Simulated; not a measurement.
Input of a run:

The input input.yaml:

```yaml
crystal:
  lattice:
    - [3.95435425, 0.0, 0.0]
    - [0.0, 3.95435425, 0.0]
    - [0.0, 0.0, 5.71911689]
  atoms:
    - { symbol: Cd, position: [0.5, 0.5, 0.0] }
    - { symbol: Zn, position: [0.0, 0.0, 0.5] }
    - { symbol: S, position: [0.0, 0.5, 0.72357906] }
    - { symbol: S, position: [0.5, 0.0, 0.27642094] }
hamiltonian:
  xc: pbe
  pseudopotentials: { kind: paw }
kpoints:
  mp_grid: { grid: [7, 7, 5] }
scf:
  occupations: { method: fermi_dirac, width: 0.05 }
output:
  forces: true
  stress: true
  eigenvalues: true
```

Potentials or basis: built-in PAW.

Run with:

```sh
$ dft run input.yaml --threads 2 --pin off --max-ram 5120MiB --backend cpu --events-out ev --progress --plain --runs-dir out
```

What does it give for the pressure?

1.6 GPa.

What does it give for the largest force?

0.066 eV/Å.

Stress tensor (GPa, compression positive):
```
1.68 0.00 0.00
0.00 1.68 0.00
0.00 0.00 1.52
```

Caveat: odd divisions of the mesh miss points on the zone boundary, where band edges often lie, so the gap on the mesh can be too wide.

Run time: the PBE single point behind this (4 atoms in its input) needed 5.3 s on 2 threads of Intel Xeon at 2.7 GHz, with a peak memory of 0.39 GiB. The host was shared, and the program was a development build.
